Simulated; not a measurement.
Structure search for HfC

Theory: DFT PBE, scalar-relativistic, plane waves, PAW. All cells share a 420 eV cutoff and Γ-centred k meshes spaced at most about 0.3 Å⁻¹ (about 0.25 or finer for metals, 2π included). No spin polarisation.

Energies over the elements count from the elements' standard structures at the same level, with no fitted energy shifts.

Temperature and zero-point effects are left out. The comparison covers the computed candidates alone. These runs have no spin–orbit coupling, which can matter for Hf. Kohn–Sham gaps at this level usually fall short of measured ones. The reference form of C is held partly by dispersion forces, which this level lacks.

Invented guesses and database cells were relaxed alike, and ends that match in structure were merged. ΔE counts from the first row. Coordination counts C atoms around Hf (those within 1.25 times the shortest such distance or 1.15 times the sum of covalent radii). The ends were matched against large subsets of the Crystallography Open Database and the Materials Project, so a missing match doesn't prove that a structure is unreported.

```
#                                            reached from                      type and space group  atoms  Å³/atom  coordination  ΔE (meV/atom)  gap on mesh (eV)                      in databases
1                              a cell as deposited in COD                rock salt, Fm-3m (No. 225)      2     12.6          Hf 6              0              0.00                               COD
2      a relaxed cell, shaken at random and relaxed again  anti-nickel arsenide, P6_3/mmc (No. 194)      4     12.6          Hf 6            197              0.00  matches a Materials Project cell
3  6-connected net, two elements spread over the vertices                           I-4m2 (No. 119)      2     14.4          Hf 4            629              0.05                          no match
4   ordered vacancies on the cation sites of antifluorite              zinc blende, F-43m (No. 216)      2     16.0          Hf 4            636              0.29                          no match
5                                        YTe type (P-6m2)         tungsten carbide, P-6m2 (No. 187)      2     13.2          Hf 6            764              0.00                          no match
6                                         VFe type (Cmmm)                             Cmmm (No. 65)      2     13.5          Hf 4            923              0.00                          no match
7                                             random cell                          P4/mmm (No. 123)      2     19.4          Hf 4           1335              0.00                          no match
8                 YbPb type (P4/mmm), changed on relaxing         caesium chloride, Pm-3m (No. 221)      2     12.2          Hf 8           1359              0.00                          no match
9                                             random cell                          P6/mmm (No. 191)      2     17.9          Hf 2           2854              0.00                          no match
```

The lowest: Space group Fm-3m (No. 225), cubic, a = 4.651 Å. Hf has 6 C at 2.33 Å; C has 6 Hf at 2.33 Å. Its energy over the elements is −0.92 eV/atom. It is a structure that the Crystallography Open Database (COD) lists.

```
CELL_PARAMETERS angstrom
0.00000 2.32571 2.32571
2.32571 0.00000 2.32571
2.32571 2.32571 0.00000
ATOMIC_POSITIONS crystal
Hf 0.00000 0.00000 0.00000
C 0.50000 0.50000 0.50000
```

The second: Space group P6_3/mmc (No. 194), hexagonal, a = 3.326 Å, c = 5.242 Å. Around Hf lie 6 C at 2.32 Å; C has 6 Hf at 2.32 Å and 2 C at 2.62 Å. Counting C atoms around Hf, the first and the second both have Hf 6. Shaken at random and relaxed again, row 3 falls into row 2, 0.43 eV/atom lower, so it is a saddle point or a shallow minimum. Cells without such a test can be saddle points.

```
Hf C
1.0
     3.32590    0.00000    0.00000
    -1.66295    2.88031    0.00000
     0.00000    0.00000    5.24161
Hf C
2 2
Direct
  0.33333 0.66667 0.25000
  0.66667 0.33333 0.75000
  0.00000 0.00000 0.00000
  0.00000 0.00000 0.50000
```

Some candidate types were left out of the draw beforehand, so a known form may be missing.
